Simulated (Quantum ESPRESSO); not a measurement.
# BiO (R3m) in Quantum ESPRESSO: single point with PBE

Aim: the single point of BiO with PBE.

All numbers are computed with Quantum ESPRESSO 7.5; they aren't measurements. Logs are shortened: lines on timing, memory, paths and dates and some standing lists are left out, and cuts for length are marked.

**1. The crystal as given**

Symmetry: R3m, No. 160, trigonal system. Conventional cell: a = 4.000 Å, b = 4.000 Å, c = 9.367 Å, α = 90.00°, β = 90.00°, γ = 120.00°. Around Bi (site symmetry 3m) lie 4 O at 2.41 to 2.44 Å. Around O (site symmetry 3m) lie 4 Bi at 2.41 to 2.44 Å.

The cell comes from a database or a generator and needn't be the stable form of this composition.

**2. Single point, PBE**

run.py

```python
import numpy as np
from ase.calculators.espresso import Espresso, EspressoProfile
from ase.io import read

atoms = read('POSCAR')

input_data = {
    'control': {'calculation': 'scf', 'prefix': 'pwscf', 'outdir': './tmp', 'tprnfor': True, 'tstress': True, 'disk_io': 'nowf'},
    'system': {'ecutwfc': 55.0, 'ecutrho': 440.0, 'nbnd': 17, 'occupations': 'smearing', 'smearing': 'fd', 'degauss': 0.00367493},
    'electrons': {'conv_thr': 4e-10, 'electron_maxstep': 120, 'mixing_beta': 0.5},
}
pseudopotentials = {'Bi': 'Bi_pbe_v1.uspp.F.UPF', 'O': 'O.pbe-n-kjpaw_psl.0.1.UPF'}
profile = EspressoProfile(command='pw.x', pseudo_dir='pseudo')
dft = Espresso(profile=profile, input_data=input_data, pseudopotentials=pseudopotentials, kpts=(8, 8, 8), koffset=(0, 0, 0))
atoms.calc = dft

print(f'energy {atoms.get_potential_energy():.8f} eV')
print('forces (eV/A)')
print(np.round(atoms.get_forces(), 6))
print('stress (eV/A^3, Voigt)')
print(np.round(atoms.get_stress(), 8))
print(f'Fermi level {dft.get_fermi_level():.4f} eV')
```

POSCAR

```
BiO
1.0
    1.9998985427      1.1546419620      3.1223286876
   -1.9998985427      1.1546419620      3.1223286876
    0.0000000000     -2.3092839240      3.1223286876
Bi O
1 1
Direct
    0.0072720000      0.0072720000      0.0072720000
    0.2677280000      0.2677280000      0.2677280000
```

Potentials or basis: SSSP 1.3 efficiency PBE.

On the command line:

```
$ OMP_NUM_THREADS=1 python run.py
```

Standard output:

```text
energy -3086.74454714 eV
forces (eV/A)
[[-0.       -0.        0.014592]
 [ 0.        0.       -0.014592]]
stress (eV/A^3, Voigt)
[-0.00131572 -0.00131572 -0.00122941  0.          0.          0.        ]
Fermi level 10.0695 eV
```

espresso.pwi:

```text
&CONTROL
   calculation      = 'scf'
   tstress          = .true.
   tprnfor          = .true.
   outdir           = './tmp'
   prefix           = 'pwscf'
   disk_io          = 'nowf'
   pseudo_dir       = 'pseudo'
/
&SYSTEM
   nbnd             = 17
   ecutwfc          = 55.0
   ecutrho          = 440.0
   occupations      = 'smearing'
   degauss          = 0.00367493
   smearing         = 'fd'
   ntyp             = 2
   nat              = 2
   ibrav            = 0
/
&ELECTRONS
   electron_maxstep = 120
   conv_thr         = 4e-10
   mixing_beta      = 0.5
/
&IONS
/
&CELL
/
&FCP
/
&RISM
/
ATOMIC_SPECIES
Bi 208.9804 Bi_pbe_v1.uspp.F.UPF
O 15.999 O.pbe-n-kjpaw_psl.0.1.UPF

K_POINTS automatic
8 8 8  0 0 0

CELL_PARAMETERS angstrom
1.99989854270000 1.15464196200000 3.12232868760000
-1.99989854270000 1.15464196200000 3.12232868760000
0.00000000000000 -2.30928392400000 3.12232868760000

ATOMIC_POSITIONS angstrom
Bi -0.0000000000 0.0000000000 0.0681167226  
O 0.0000000000 -0.0000000000 2.5078044446
```

espresso.pwo:

```text
This program is part of the open-source Quantum ESPRESSO suite
     for quantum simulation of materials; please cite
         "P. Giannozzi et al., J. Phys.:Condens. Matter 21 395502 (2009);
         "P. Giannozzi et al., J. Phys.:Condens. Matter 29 465901 (2017);
         "P. Giannozzi et al., J. Chem. Phys. 152 154105 (2020);
     in publications or presentations arising from this work. More details at

Warning: card &CELL ignored
Warning: card &FCP ignored
Warning: card &RISM ignored

     file O.pbe-n-kjpaw_psl.0.1.UPF: wavefunction(s)  2P renormalized
     Message from routine setup:
     using ibrav=0 with symmetry is DISCOURAGED, use correct ibrav instead

     G-vector sticks info
     --------------------
     sticks:   dense  smooth     PW     G-vecs:    dense   smooth      PW
     Sum        1673     833    257                45513    16077    2793

     Using Slab Decomposition

     bravais-lattice index     =            0
     lattice parameter (alat)  =       7.3388  a.u.
     unit-cell volume          =     291.9320 (a.u.)^3
     number of atoms/cell      =            2
     number of atomic types    =            2
     number of electrons       =        21.00
     number of Kohn-Sham states=           17
     kinetic-energy cutoff     =      55.0000  Ry
     charge density cutoff     =     440.0000  Ry
     scf convergence threshold =      4.0E-10
     mixing beta               =       0.5000
     number of iterations used =            8  plain     mixing
     Exchange-correlation= SLA  PW   PBX  PBC
                           (   1   4   3   4   0   0   0)

     celldm(1)=   7.338789  celldm(2)=   0.000000  celldm(3)=   0.000000
     celldm(4)=   0.000000  celldm(5)=   0.000000  celldm(6)=   0.000000

     crystal axes: (cart. coord. in units of alat)
               a(1) = (   0.514971   0.297318   0.803994 )
               a(2) = (  -0.514971   0.297318   0.803994 )
               a(3) = (   0.000000  -0.594637   0.803994 )

     reciprocal axes: (cart. coord. in units 2 pi/alat)
               b(1) = (  0.970929  0.560566  0.414597 )
               b(2) = ( -0.970929  0.560566  0.414597 )
               b(3) = ( -0.000000 -1.121133  0.414597 )

     PseudoPot. # 1 for Bi read from file:
     Bi_pbe_v1.uspp.F.UPF
     Pseudo is Ultrasoft + core correction, Zval = 15.0
     Generated by new atomic code, or converted to UPF format
     Using radial grid of  899 points,  6 beta functions with:
                l(1) =   0
                l(2) =   0
                l(3) =   1
                l(4) =   1
                l(5) =   2
[... 97 lines left out ...]

     Smooth grid:    16077 G-vectors     FFT dimensions: (  36,  36,  36)

     Check: negative core charge=   -0.000002

     Initial potential from superposition of free atoms

     starting charge      20.0000, renormalised to      21.0000

     negative rho (up, down):  4.304E-02 0.000E+00
     Starting wfcs are   13 randomized atomic wfcs +    4 random wfcs

     Self-consistent Calculation

     iteration #  1     ecut=    55.00 Ry     beta= 0.50
     Davidson diagonalization with overlap
     ethr =  1.00E-02,  avg # of iterations =  6.0

     negative rho (up, down):  3.965E-02 0.000E+00
[... 85 lines left out ...]
     iteration # 11     ecut=    55.00 Ry     beta= 0.50
     Davidson diagonalization with overlap
     ethr =  1.94E-12,  avg # of iterations =  2.0

     negative rho (up, down):  4.050E-02 0.000E+00

     End of self-consistent calculation

          k = 0.0000 0.0000 0.0000 (  2029 PWs)   bands (ev):

   -13.8384 -13.8384 -13.8197 -13.8015 -13.8015  -9.6067  -0.3140   5.6875
     5.6875   5.9449  12.1491  12.1491  12.4483  15.3923  20.0257  20.0257
    20.4355
[... 243 lines left out ...]
   -13.9230 -13.8187 -13.7997 -13.7914 -13.7672  -8.7196  -1.4751   3.8392
     4.6776   7.5472   9.5857  11.4190  12.9651  16.0421  20.1202  20.6233
    22.8033

          k = 0.6068-0.0701-0.2073 (  2022 PWs)   bands (ev):

   -13.9092 -13.8230 -13.8056 -13.7943 -13.7689  -8.8046  -1.4621   3.9502
     5.0784   7.0209  10.2078  11.3992  12.8288  16.8349  19.3216  20.3075
    22.2888

          k = 0.4855 0.2803-0.2591 (  2007 PWs)   bands (ev):
[... 127 lines left out ...]
   -13.9043 -13.8299 -13.8299 -13.7707 -13.7707  -8.8775  -1.0505   4.8987
     5.1605   5.1605  10.4562  12.3366  12.3366  16.3860  19.7336  19.7336
    20.5777

     the Fermi energy is    10.0695 ev

!    total energy              =    -226.87155952 Ry
     estimated scf accuracy    <          1.7E-10 Ry
     smearing contrib. (-TS)   =      -0.00081358 Ry
     internal energy E=F+TS    =    -226.87074594 Ry

     The total energy is F=E-TS. E is the sum of the following terms:
     one-electron contribution =     -62.75999197 Ry
     hartree contribution      =      44.79299678 Ry
     xc contribution           =     -71.96145950 Ry
     ewald contribution        =    -127.40135491 Ry
     one-center paw contrib.   =      -9.54093634 Ry

     convergence has been achieved in  11 iterations

     negative rho (up, down):  4.050E-02 0.000E+00

     Forces acting on atoms (cartesian axes, Ry/au):

     atom    1 type  1   force =    -0.00000000   -0.00000000    0.00056752
     atom    2 type  2   force =     0.00000000    0.00000000   -0.00056752

     Total force =     0.000803     Total SCF correction =     0.000001

     Computing stress (Cartesian axis) and pressure

     negative rho (up, down):  4.050E-02 0.000E+00
          total   stress  (Ry/bohr**3)                   (kbar)     P=        2.06
   0.00001433  -0.00000000  -0.00000000            2.11       -0.00       -0.00
  -0.00000000   0.00001433  -0.00000000           -0.00        2.11       -0.00
   0.00000000  -0.00000000   0.00001339            0.00       -0.00        1.97

=------------------------------------------------------------------------------=
   JOB DONE.
=------------------------------------------------------------------------------=
```

Run time: 31 s. Hardware: 1 thread of Intel Xeon Platinum 8488C (Sapphire Rapids), shared host; peak memory 0.24 GiB.

What came out:

```
Free energy            : -3086.7448 eV
Pressure               : 0.2 GPa
Largest force          : 0.015 eV/Å
Band gap on the k mesh : none (metal or under the smearing width)
```

Forces on the atoms (eV/Å):
```
Bi   0.000  0.000  0.015
O    0.000  0.000 -0.015
```

Caveat: spin-orbit coupling is left out, which moves the levels of the heavy elements; an odd number of electrons without spin polarisation forces a metal; a magnetic or distorted state may lie lower.
